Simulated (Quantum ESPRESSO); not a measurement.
# ZnS (F-43m) in Quantum ESPRESSO: settings compared, part 2 of 3

Quantum ESPRESSO 7.5. The steps go on from the part before.

### 3 Phonons, LDA

Contents of pw.in:

```
&CONTROL
  calculation = 'scf'
  prefix = 'pwscf'
  outdir = './tmp'
  pseudo_dir = './pseudo'
  tprnfor = .true.
  tstress = .true.
  disk_io = 'low'
/
&SYSTEM
  ibrav = 0
  nat = 2
  ntyp = 2
  ecutwfc = 45
  ecutrho = 360
  nbnd = 20
  occupations = 'smearing'
  smearing = 'fd'
  degauss = 0.00367493
/
&ELECTRONS
  conv_thr = 4d-10
  electron_maxstep = 120
  mixing_beta = 0.5
/
ATOMIC_SPECIES
Zn    65.3800 zn_lda_v1.uspp.F.UPF
S     32.0600 s_lda_v1.4.uspp.F.UPF
CELL_PARAMETERS angstrom
   0.0000000000    2.7020000000    2.7020000000
   2.7020000000    0.0000000000    2.7020000000
   2.7020000000    2.7020000000    0.0000000000
ATOMIC_POSITIONS crystal
Zn     0.7500000000    0.7500000000    0.7500000000
S      0.0000000000    0.0000000000    0.0000000000
K_POINTS automatic
6 6 6 1 1 1
```

Contents of relax.in:

```
&CONTROL
  calculation = 'vc-relax'
  prefix = 'pwscf'
  outdir = './tmp'
  pseudo_dir = './pseudo'
  tprnfor = .true.
  tstress = .true.
  disk_io = 'low'
  nstep = 40
  forc_conv_thr = 0.0001
  etot_conv_thr = 1d-06
/
&SYSTEM
  ibrav = 0
  nat = 2
  ntyp = 2
  ecutwfc = 45
  ecutrho = 360
  nbnd = 20
  occupations = 'smearing'
  smearing = 'fd'
  degauss = 0.00367493
/
&ELECTRONS
  conv_thr = 4d-10
  electron_maxstep = 120
  mixing_beta = 0.5
/
&IONS
  ion_dynamics = 'bfgs'
/
&CELL
  cell_dynamics = 'bfgs'
  press = 0
  press_conv_thr = 0.2
/
ATOMIC_SPECIES
Zn    65.3800 zn_lda_v1.uspp.F.UPF
S     32.0600 s_lda_v1.4.uspp.F.UPF
CELL_PARAMETERS angstrom
   0.0000000000    2.7020000000    2.7020000000
   2.7020000000    0.0000000000    2.7020000000
   2.7020000000    2.7020000000    0.0000000000
ATOMIC_POSITIONS crystal
Zn     0.7500000000    0.7500000000    0.7500000000
S      0.0000000000    0.0000000000    0.0000000000
K_POINTS automatic
6 6 6 1 1 1
```

Contents of scf2.in:

```
&CONTROL
  calculation = 'scf'
  prefix = 'pwscf'
  outdir = './tmp'
  pseudo_dir = './pseudo'
  tprnfor = .true.
  tstress = .true.
  disk_io = 'low'
/
&SYSTEM
  ibrav = 0
  nat = 2
  ntyp = 2
  ecutwfc = 45
  ecutrho = 360
  nbnd = 20
  occupations = 'fixed'
/
&ELECTRONS
  conv_thr = 1d-13
  electron_maxstep = 120
  mixing_beta = 0.5
  startingpot = 'file'
  startingwfc = 'file'
/
ATOMIC_SPECIES
Zn    65.3800 zn_lda_v1.uspp.F.UPF
S     32.0600 s_lda_v1.4.uspp.F.UPF
CELL_PARAMETERS angstrom
   0.0000000000    2.6460420420    2.6460420420
   2.6460420420    0.0000000000    2.6460420420
   2.6460420420    2.6460420420    0.0000000000
ATOMIC_POSITIONS crystal
Zn     0.7500000000    0.7500000000    0.7500000000
S      0.0000000000    0.0000000000    0.0000000000
K_POINTS automatic
6 6 6 1 1 1
```

Contents of ph.in:

```
phonons of ZnS
&INPUTPH
  prefix = 'pwscf'
  outdir = './tmp'
  tr2_ph = 1d-16
  fildyn = 'dyn'
  niter_ph = 60
  alpha_mix(1) = 0.7
  epsil = .true.
/
0.0000000000 0.0000000000 0.0000000000
```

Contents of dynmat.in:

```
&INPUT
  fildyn = 'dyn'
  asr = 'crystal'
  lperm = .true.
  filout = 'dynmat.disp'
  fileig = 'dynmat.eig'
/
```

Contents of dynmat_lo.in:

```
&INPUT
  fildyn = 'dyn'
  asr = 'crystal'
  filout = 'dynmat_lo.disp'
  fileig = 'dynmat_lo.eig'
  q(1) = 0
  q(2) = 0
  q(3) = 1
/
```

Potentials or basis: GBRV 1.5 LDA.

Run with:

```
> OMP_NUM_THREADS=1 pw.x -in pw.in > pw.out
> OMP_NUM_THREADS=1 pw.x -in relax.in > relax.out
> OMP_NUM_THREADS=1 pw.x -in scf2.in > scf2.out
> OMP_NUM_THREADS=1 ph.x -in ph.in > ph.out
> OMP_NUM_THREADS=1 dynmat.x -in dynmat.in > dynmat.out
> OMP_NUM_THREADS=1 dynmat.x -in dynmat_lo.in > dynmat_lo.out
```

pw.out:

```text
This program is part of the open-source Quantum ESPRESSO suite
     for quantum simulation of materials; please cite
[... 9 lines left out ...]
     --------------------
     sticks:   dense  smooth     PW     G-vecs:    dense   smooth      PW
     Sum        1285     649    199                30731    10969    1917

     Using Slab Decomposition

     bravais-lattice index     =            0
     lattice parameter (alat)  =       7.2210  a.u.
     unit-cell volume          =     266.2457 (a.u.)^3
     number of atoms/cell      =            2
     number of atomic types    =            2
     number of electrons       =        26.00
     number of Kohn-Sham states=           20
     kinetic-energy cutoff     =      45.0000  Ry
     charge density cutoff     =     360.0000  Ry
     scf convergence threshold =      4.0E-10
     mixing beta               =       0.5000
     number of iterations used =            8  plain     mixing
     Exchange-correlation=  SLA  PZ   NOGX NOGC
[... 262 lines left out ...]

  -117.6682 -72.3008 -72.3007 -72.3007  -5.5642   0.0476   0.2265   0.2976
     0.5285   0.5935   2.2432   4.0431   4.5900  10.7229  11.5265  14.2922
    16.2391  17.4166  20.2569  20.8184

          k =-0.4125 0.0589 0.0589 (  1352 PWs)   bands (ev):
[... 61 lines left out ...]
  -117.6682 -72.3009 -72.3008 -72.3007  -5.6129   0.1118   0.1568   0.4419
     0.5002   0.6962   1.4131   4.4300   5.3364  10.6210  12.5668  13.9830
    14.9915  18.3619  18.5242  20.0764

     the Fermi energy is     7.5780 ev

!    total energy              =    -485.44893304 Ry
     estimated scf accuracy    <          2.7E-11 Ry
     smearing contrib. (-TS)   =      -0.00000000 Ry
     internal energy E=F+TS    =    -485.44893304 Ry

     The total energy is F=E-TS. E is the sum of the following terms:
     one-electron contribution =    -454.68705517 Ry
     hartree contribution      =     233.80311987 Ry
     xc contribution           =     -49.96968494 Ry
     ewald contribution        =    -214.59531280 Ry

     convergence has been achieved in   9 iterations

     Forces acting on atoms (cartesian axes, Ry/au):

     atom    1 type  1   force =     0.00000000    0.00000000    0.00000000
     atom    2 type  2   force =     0.00000000    0.00000000   -0.00000000

     Total force =     0.000000     Total SCF correction =     0.000000

     Computing stress (Cartesian axis) and pressure

          total   stress  (Ry/bohr**3)                   (kbar)     P=      -47.30
  -0.00032154  -0.00000000   0.00000000          -47.30       -0.00        0.00
  -0.00000000  -0.00032154  -0.00000000           -0.00      -47.30       -0.00
  -0.00000000   0.00000000  -0.00032154           -0.00        0.00      -47.30

=------------------------------------------------------------------------------=
   JOB DONE.
=------------------------------------------------------------------------------=
```

scf2.out:

```text
This program is part of the open-source Quantum ESPRESSO suite
     for quantum simulation of materials; please cite
[... 9 lines left out ...]
     --------------------
     sticks:   dense  smooth     PW     G-vecs:    dense   smooth      PW
     Sum        1237     613    199                28763    10081    1837
[... 329 lines left out ...]
   0.00000517  -0.00000000  -0.00000000            0.76       -0.00       -0.00
  -0.00000000   0.00000517  -0.00000000           -0.00        0.76       -0.00
  -0.00000000  -0.00000000   0.00000517           -0.00       -0.00        0.76

=------------------------------------------------------------------------------=
   JOB DONE.
=------------------------------------------------------------------------------=
```

Run time: 4 min. Hardware: 1 thread of Intel Xeon Platinum 8375C at 2.90GHz (Ice Lake), shared host; peak memory 0.16 GiB.

Results:

* Free energy: -6604.9010 eV
* Relaxed volume: 18.53 Å³/atom
* Relaxed cell: a = 3.742 Å, b = 3.742 Å, c = 3.742 Å, α = 60.00°, β = 60.00°, γ = 60.00°
* Space group after relaxing (to 0.05 Å): F-43m (No. 216)
* Pressure after relaxing: 0.1 GPa
* Electronic dielectric tensor (diagonal): 6.18
* Born charges (mean of the diagonal): Zn +1.90; S -1.90 e
* Highest phonon frequency at Γ, LO-TO splitting left out: 293 cm⁻¹
* Static dielectric tensor (diagonal): 8.77

Step by step:
```
step  energy change (eV)  largest force (eV/Å)  pressure (GPa)  volume (Å³)
   1              0.0000                0.0000           -4.73        39.45
   2             -0.0230                0.0000           -3.08        38.51
   3             -0.0373                0.0000           -0.15        37.12
   4             -0.0373                0.0000            0.01        37.05
```

Final structure:
```
Zn S
1.0
     0.00000    2.64604    2.64604
     2.64604    0.00000    2.64604
     2.64604    2.64604    0.00000
Zn S
1 1
Direct
  0.75000 0.75000 0.75000
  0.00000 0.00000 0.00000
```

Levels at points of the mesh, in eV from the valence-band top:
```csv
k point,band 9,band 10,band 11,band 12,band 13,band 14,band 15,band 16,band 17,band 18
"(0.08, 0.08, 0.08)",-6.11,-6.11,-0.56,0.00,0.00,2.70,6.18,6.37,6.37,11.38
```

Phonon frequencies in cm⁻¹ (negative: imaginary):
```csv
q point,frequencies
"(0.000, 0.000, 0.000)",4 4 4 293 293 293
```

Electronic dielectric tensor:
```
6.18 0.00 0.00
0.00 6.18 0.00
0.00 0.00 6.18
```

Born effective charge tensors (e):
atom 1, Zn
```
1.90 0.00 0.00
0.00 1.90 0.00
0.00 0.00 1.90
```
atom 2, S
```
-1.90  0.00  0.00
 0.00 -1.90  0.00
 0.00  0.00 -1.90
```

Optical modes at Γ, degenerate ones joined, polar ones without the macroscopic field:
| cm⁻¹ | components | symmetry | active in | IR intensity, summed ((D/Å)²/amu) |
| --- | --- | --- | --- | --- |
| 293 | 3 | T2 | IR and Raman | 11.62 |

Zone-centre frequencies without and with the macroscopic field along z (cm⁻¹):
```csv
,optical modes in rising order
without,293 293 293
with the field,293 293 349
```

Static dielectric tensor, electrons and zone-centre modes:
```
8.77 0.00 0.00
0.00 8.77 0.00
0.00 0.00 8.77
```

### 4 Phonons, PBEsol

pw.in: that of step 3 with these lines changed.

```diff
@@ -26,4 +26,4 @@
 ATOMIC_SPECIES
-Zn    65.3800 zn_lda_v1.uspp.F.UPF
-S     32.0600 s_lda_v1.4.uspp.F.UPF
+Zn    65.3800 zn_pbesol_v1.uspp.F.UPF
+S     32.0600 s_pbesol_v1.4.uspp.F.UPF
 CELL_PARAMETERS angstrom
```

relax.in: that of step 3 with these lines changed.

```diff
@@ -37,4 +37,4 @@
 ATOMIC_SPECIES
-Zn    65.3800 zn_lda_v1.uspp.F.UPF
-S     32.0600 s_lda_v1.4.uspp.F.UPF
+Zn    65.3800 zn_pbesol_v1.uspp.F.UPF
+S     32.0600 s_pbesol_v1.4.uspp.F.UPF
 CELL_PARAMETERS angstrom
```

scf2.in: that of step 3 with these lines changed.

```diff
@@ -26,8 +26,8 @@
 ATOMIC_SPECIES
-Zn    65.3800 zn_lda_v1.uspp.F.UPF
-S     32.0600 s_lda_v1.4.uspp.F.UPF
+Zn    65.3800 zn_pbesol_v1.uspp.F.UPF
+S     32.0600 s_pbesol_v1.4.uspp.F.UPF
 CELL_PARAMETERS angstrom
-   0.0000000000    2.6460420420    2.6460420420
-   2.6460420420    0.0000000000    2.6460420420
-   2.6460420420    2.6460420420    0.0000000000
+   0.0000000000    2.6753908889    2.6753908889
+   2.6753908889    0.0000000000    2.6753908889
+   2.6753908889    2.6753908889    0.0000000000
 ATOMIC_POSITIONS crystal
```

ph.in is that of step 3.

dynmat.in is that of step 3.

dynmat_lo.in is that of step 3.

Potentials or basis: GBRV 1.5 PBEsol.

Run with:

```
> OMP_NUM_THREADS=1 pw.x -in pw.in > pw.out
> OMP_NUM_THREADS=1 pw.x -in relax.in > relax.out
> OMP_NUM_THREADS=1 pw.x -in scf2.in > scf2.out
> OMP_NUM_THREADS=1 ph.x -in ph.in > ph.out
> OMP_NUM_THREADS=1 dynmat.x -in dynmat.in > dynmat.out
> OMP_NUM_THREADS=1 dynmat.x -in dynmat_lo.in > dynmat_lo.out
```

pw.out:

```text
This program is part of the open-source Quantum ESPRESSO suite
     for quantum simulation of materials; please cite
[... 9 lines left out ...]
     --------------------
     sticks:   dense  smooth     PW     G-vecs:    dense   smooth      PW
     Sum        1285     649    199                30731    10969    1917

     Using Slab Decomposition

     bravais-lattice index     =            0
     lattice parameter (alat)  =       7.2210  a.u.
     unit-cell volume          =     266.2457 (a.u.)^3
     number of atoms/cell      =            2
     number of atomic types    =            2
     number of electrons       =        26.00
     number of Kohn-Sham states=           20
     kinetic-energy cutoff     =      45.0000  Ry
     charge density cutoff     =     360.0000  Ry
     scf convergence threshold =      4.0E-10
     mixing beta               =       0.5000
     number of iterations used =            8  plain     mixing
     Exchange-correlation= SLA  PW   PSX  PSC
                           (   1   4  10   8   0   0   0)

     celldm(1)=   7.221031  celldm(2)=   0.000000  celldm(3)=   0.000000
     celldm(4)=   0.000000  celldm(5)=   0.000000  celldm(6)=   0.000000

     crystal axes: (cart. coord. in units of alat)
               a(1) = (   0.000000   0.707107   0.707107 )
               a(2) = (   0.707107   0.000000   0.707107 )
               a(3) = (   0.707107   0.707107   0.000000 )

     reciprocal axes: (cart. coord. in units 2 pi/alat)
               b(1) = ( -0.707107  0.707107  0.707107 )
               b(2) = (  0.707107 -0.707107  0.707107 )
               b(3) = (  0.707107  0.707107 -0.707107 )

     PseudoPot. # 1 for Zn read from file:
     zn_pbesol_v1.uspp.F.UPF
     Pseudo is Ultrasoft, Zval = 20.0
     Generated by new atomic code, or converted to UPF format
     Using radial grid of  943 points,  6 beta functions with:
                l(1) =   0
                l(2) =   0
                l(3) =   1
                l(4) =   1
                l(5) =   2
                l(6) =   2
     Q(r) pseudized with  8 coefficients,  rinner =    1.100   1.100   1.100
                                                       1.100   1.100

     PseudoPot. # 2 for S  read from file:
     s_pbesol_v1.4.uspp.F.UPF
     Pseudo is Ultrasoft + core correction, Zval =  6.0
     Generated by new atomic code, or converted to UPF format
     Using radial grid of  907 points,  6 beta functions with:
                l(1) =   0
                l(2) =   0
                l(3) =   1
                l(4) =   1
                l(5) =   2
                l(6) =   2
     Q(r) pseudized with  8 coefficients,  rinner =    1.300   1.300   1.300
                                                       1.300   1.300

     atomic species   valence    mass     pseudopotential
     Zn               20.00    65.38000     Zn( 1.00)
     S                 6.00    32.06000     S ( 1.00)

     24 Sym. Ops. (no inversion) found

   Cartesian axes

     site n.     atom                  positions (alat units)
         1        Zn     tau(   1) = (   1.0606602   1.0606602   1.0606602  )
         2        S      tau(   2) = (   0.0000000   0.0000000   0.0000000  )

     number of k points=    28  Fermi-Dirac smearing, width (Ry)=  0.0037
                       cart. coord. in units 2pi/alat
        k(    1) = (   0.0589256   0.0589256   0.0589256), wk =   0.0185185
        k(    2) = (   0.1767767   0.1767767  -0.0589256), wk =   0.0555556
        k(    3) = (   0.2946278   0.2946278  -0.1767767), wk =   0.0555556
        k(    4) = (  -0.2946278  -0.2946278   0.4124790), wk =   0.0555556
        k(    5) = (  -0.1767767  -0.1767767   0.2946278), wk =   0.0555556
        k(    6) = (  -0.0589256  -0.0589256   0.1767767), wk =   0.0555556
[... 20 lines left out ...]
        k(   27) = (   0.2946278   0.2946278   0.2946278), wk =   0.0185185
        k(   28) = (  -0.2946278  -0.2946278   0.8838835), wk =   0.0555556

     Dense  grid:    30731 G-vectors     FFT dimensions: (  45,  45,  45)

     Smooth grid:    10969 G-vectors     FFT dimensions: (  32,  32,  32)

     Initial potential from superposition of free atoms

     starting charge      25.9998, renormalised to      26.0000
     Starting wfcs are   17 randomized atomic wfcs +    3 random wfcs

     Self-consistent Calculation

     iteration #  1     ecut=    45.00 Ry     beta= 0.50
     Davidson diagonalization with overlap
     ethr =  1.00E-02,  avg # of iterations =  5.4

     Threshold (ethr) on eigenvalues was too large:
     Diagonalizing with lowered threshold

     Davidson diagonalization with overlap
     ethr =  3.86E-04,  avg # of iterations =  1.5

     total energy              =    -485.34237525 Ry
     estimated scf accuracy    <       0.09791350 Ry
[... 50 lines left out ...]
     iteration #  9     ecut=    45.00 Ry     beta= 0.50
     Davidson diagonalization with overlap
     ethr =  6.24E-12,  avg # of iterations =  2.1

     End of self-consistent calculation

          k = 0.0589 0.0589 0.0589 (  1375 PWs)   bands (ev):

  -117.9287 -72.2581 -72.2581 -72.2581  -6.4521   0.2781   0.2889   0.2889
     0.7789   0.7789   6.0431   6.5818   6.5818   9.1046  12.8456  13.0475
    13.0475  17.8910  17.8910  18.7383
[... 87 lines left out ...]
  -117.9286 -72.2582 -72.2580 -72.2580  -5.2643   0.2602   0.6078   0.6150
     0.8493   0.9812   2.1304   4.2473   4.4822  10.1022  10.8578  16.8794
    17.7860  18.3342  20.0952  21.0675

          k =-0.5303 0.1768-0.0589 (  1353 PWs)   bands (ev):

  -117.9287 -72.2582 -72.2581 -72.2580  -5.4194   0.3226   0.5151   0.5866
     0.8272   0.8861   2.4728   4.2328   4.7737  10.9621  11.7771  14.5381
    16.4813  17.6777  20.4489  21.0543

          k =-0.4125 0.0589 0.0589 (  1352 PWs)   bands (ev):
[... 61 lines left out ...]
  -117.9287 -72.2582 -72.2581 -72.2581  -5.4677   0.3967   0.4435   0.7353
     0.7987   0.9853   1.6276   4.6246   5.5175  10.8907  12.7939  14.2071
    15.2472  18.6246  18.7190  20.3067

     the Fermi energy is     7.7709 ev

!    total energy              =    -485.37126945 Ry
     estimated scf accuracy    <          1.0E-10 Ry
     smearing contrib. (-TS)   =      -0.00000000 Ry
     internal energy E=F+TS    =    -485.37126945 Ry

     The total energy is F=E-TS. E is the sum of the following terms:
     one-electron contribution =    -454.59099743 Ry
     hartree contribution      =     233.94190293 Ry
     xc contribution           =     -50.12686215 Ry
     ewald contribution        =    -214.59531280 Ry

     convergence has been achieved in   9 iterations

     Forces acting on atoms (cartesian axes, Ry/au):

     atom    1 type  1   force =     0.00000000    0.00000000    0.00000000
     atom    2 type  2   force =    -0.00000000    0.00000000   -0.00000000

     Total force =     0.000000     Total SCF correction =     0.000000

     Computing stress (Cartesian axis) and pressure

          total   stress  (Ry/bohr**3)                   (kbar)     P=      -21.61
  -0.00014691  -0.00000000   0.00000000          -21.61       -0.00        0.00
  -0.00000000  -0.00014691   0.00000000           -0.00      -21.61        0.00
   0.00000000   0.00000000  -0.00014691            0.00        0.00      -21.61

=------------------------------------------------------------------------------=
   JOB DONE.
=------------------------------------------------------------------------------=
```

Run time: 4.4 min. Hardware: 1 thread of Intel Xeon Platinum 8375C at 2.90GHz (Ice Lake), shared host; peak memory 0.16 GiB.

Results:

```yaml
Free_energy: -6603.8181 eV
Relaxed_volume: 19.15 Å³/atom
Relaxed_cell: a = 3.784 Å, b = 3.784 Å, c = 3.784 Å, α = 60.00°, β = 60.00°, γ = 60.00°
Space_group_after_relaxing_to_0.05_Å: F-43m (No. 216)
Pressure_after_relaxing: 0.0 GPa
Electronic_dielectric_tensor_diagonal: 6.08
Born_charges_mean_of_the_diagonal: Zn +1.94; S -1.95 e
Highest_phonon_frequency_at_Γ_LO-TO_splitting_left_out: 281 cm⁻¹
Static_dielectric_tensor_diagonal: 8.95
```

The path:
```csv
step,energy change (eV),largest force (eV/Å),pressure (GPa),volume (Å³)
1,0.0000,0.0000,-2.16,39.45
2,-0.0049,0.0000,-1.41,39.02
3,-0.0080,0.0000,-0.16,38.38
4,-0.0081,0.0000,0.00,38.30
5,-0.0081,0.0000,0.00,38.30
```

Final structure:
```
CELL_PARAMETERS angstrom
0.00000 2.67539 2.67539
2.67539 0.00000 2.67539
2.67539 2.67539 0.00000
ATOMIC_POSITIONS crystal
Zn 0.75000 0.75000 0.75000
S 0.00000 0.00000 0.00000
```

Levels at points of the mesh, in eV from the valence-band top:
| k point | band 11 | band 12 | band 13 | band 14 | band 15 | band 16 |
| --- | --- | --- | --- | --- | --- | --- |
| (0.08, 0.08, 0.08) | -0.54 | 0.00 | 0.00 | 2.65 | 6.25 | 6.45 |

Phonon frequencies in cm⁻¹ (negative: imaginary):
```tsv
q point	frequencies
(0.000, 0.000, 0.000)	-8 -8 -8 281 281 281
```

Electronic dielectric tensor:
```
6.08 0.00 0.00
0.00 6.08 0.00
0.00 0.00 6.08
```

Born effective charge tensors (e):
atom 1, Zn
```
1.94 0.00 0.00
0.00 1.94 0.00
0.00 0.00 1.94
```
atom 2, S
```
-1.95  0.00  0.00
 0.00 -1.95  0.00
 0.00  0.00 -1.95
```

Optical modes at Γ, degenerate ones joined, polar ones without the macroscopic field:
```csv
cm⁻¹,components,symmetry,active in,"IR intensity, summed ((D/Å)²/amu)"
281,3,T2,IR and Raman,12.16
```

Zone-centre frequencies without and with the macroscopic field along z (cm⁻¹):
```csv
,optical modes in rising order
without,281 281 281
with the field,281 281 340
```

Static dielectric tensor, electrons and zone-centre modes:
```
8.95 0.00 0.00
0.00 8.95 0.00
0.00 0.00 8.95
```

(Part 2 of 3 ends here.)
